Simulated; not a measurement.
Write a Python script for the program, Python API that makes the levels without and with spin-orbit coupling of NaLuO2, space group R-3m. Settings (first run): PBEsol, PAW, the default cutoff (420 eV here), 8×8×8 k-points, fixed occupations.

```xyz
4
Lattice="1.6470 0.9509 5.4506 -1.6470 0.9509 5.4506 0.0000 -1.9018 5.4506" Properties=species:S:1:pos:R:3 pbc="T T T"
Na    0.0000    0.0000    0.0000
Lu    0.0000    0.0000    8.1759
O     0.0000    0.0000    3.8636
O     0.0000    0.0000   12.4882
```

The script, `soc_naluo2.py`:
```python
"""What spin-orbit coupling does to the bands of NaLuO2."""

import dft as az

lattice = az.Lattice.of(
    (1.647014, 0.950904, 5.450603),
    (-1.647014, 0.950904, 5.450603),
    (0.0, -1.901808, 5.450603),
)
sites = [
    ("Na", (0.0, 0.0, 0.0)),
    ("Lu", (0.5, 0.5, 0.5)),
    ("O", (0.23628, 0.23628, 0.23628)),
    ("O", (0.76372, 0.76372, 0.76372)),
]
system = az.Crystal(lattice=lattice)
for symbol, position in sites:
    system = system.atom(symbol, position)

calc = (
    system.calculation()
    .functional(az.Functional.PBESOL)
    .kpoints(8, 8, 8)
    .occupations("Fixed")  # no smearing
    .band_table()  # levels at the mesh points
)
for label, variant in (("scalar-relativistic", calc), ("spin-orbit", calc.spin(soc=True))):
    summary = variant.run().report
    zero = summary["band_edges_ev"][0] if summary.get("band_edges_ev") else summary["fermi_energy_ev"]
    near = [round(e - zero, 3) for e in summary["eigenvalues_ev"][0] if abs(e - zero) < 2]
    print(label)
    print("  band edges (eV):", [round(e, 3) for e in summary.get("band_edges_ev") or []] or "none reported")
    print("  levels at k =", summary["kpoints_frac"][0], "within 2 eV of the zero:", near)
```

```console
$ python soc_naluo2.py
DeckWarning: basis.ecutwfc = 420 eV, auto-derived from the records' recommended cutoffs: set by Na (normal level)
scalar-relativistic
  band edges (eV): [9.757, 13.439]
  levels at k = [0.0, 0.0, 0.0] within 2 eV of the zero: [-1.766, -1.686, -1.686, -1.595, -0.148, -0.0, 0.0]
spin-orbit
  band edges (eV): [9.974, 13.441]
  levels at k = [0.0, 0.0, 0.0] within 2 eV of the zero: [-1.981, -1.981, -1.46, -1.46, -1.413, -1.413, -1.187, -1.187, -0.245, -0.245, -0.158, -0.158, 0.0, 0.0]
```
(Warnings from the package without file and line, repeats left out.)

Reading the output:
- This cell is a computed structure, which may not be the phase found in nature.
- Gaps and levels are Kohn-Sham values on a finite set of k-points.
- With spin-orbit coupling each level holds one electron and, with inversion or at time-reversal points, comes in pairs; a window in energy can cut a split set.
- Wall time of the script: 37 s on 1 thread of Arm Neoverse V2, on a shared host, peak memory 0.71 GiB.
